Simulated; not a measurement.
NbAs:

```
CELL_PARAMETERS angstrom
-1.72585 1.72585 5.84000
1.72585 -1.72585 5.84000
1.72585 1.72585 -5.84000
ATOMIC_POSITIONS crystal
Nb 0.50000 0.00000 0.50000
Nb 0.75000 0.75000 0.00000
As 0.91600 0.41600 0.50000
As 0.16600 0.16600 0.00000
```

Base run:

```yaml
Program: an electronic-structure code
Functional: PBEsol
Potentials_or_basis: all-electron LAPW, scalar-relativistic
Cutoff: 247 eV (chosen from the basis error)
Basis_error_allowed: 0.002 eV/atom
k_mesh: 11 × 11 × 11
Occupations: fermi-dirac, width 0.05 eV
Spin: no spin polarisation
```

Its results: pressure -2.3 GPa; largest force 0.288 eV/Å.

**Question.** The run is repeated on the same cell with these changes: functional from PBEsol to r2SCAN. What comes out?

**Answer.** Pressure 1.9 GPa; largest force 0.280 eV/Å.

Cost: of two timed runs behind this (inputs of 4 atoms), the shorter needed 2.8 min of wall time and the longer 3.1 min, on 2 threads of Arm Neoverse V1. The hosts were shared, so the times are rough. The program was a development build.
